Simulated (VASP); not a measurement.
# YS: single point with PBE

The system is YS.

```
CELL_PARAMETERS angstrom
0.00000 2.74365 2.74365
2.74365 0.00000 2.74365
2.74365 2.74365 0.00000
ATOMIC_POSITIONS crystal
Y 0.50000 0.50000 0.50000
S 0.00000 0.00000 0.00000
```

```yaml
Program: VASP 6.6.1
Task: single point
Functional: PBE
Potentials_or_basis: VASP PAW PBE potentials, release 64 (Y_sv, S)
Cutoff: 520 eV
k_mesh: 6 × 6 × 6
Occupations: gaussian, width 0.1 eV
Spin: no spin polarisation
Dipole_correction: no
Further_INCAR_settings: ALGO = Normal; EDIFF = 1e-06; NBANDS = 16
```

```yaml
Pressure: 2.1 GPa
Band_gap_on_the_k_mesh: none (metal or under the smearing width)
```

Levels at points of the mesh, in eV from the Fermi level:
```
           k point  band 7  band 8  band 9  band 10  band 11  band 12
(0.00, 0.00, 0.00)   -3.56   -3.56   -0.29    -0.29    -0.29     0.54
(0.50, 0.00, 0.00)   -5.40   -5.40    1.93     2.58     2.67     2.67
(0.50, 0.50, 0.00)   -4.26   -4.26   -2.45     1.79     3.12     3.70
```

Run time: 11 s on 1 thread of Intel(R) Xeon(R) 6975P-C (Granite Rapids), on a shared host, peak memory 0.18 GiB.
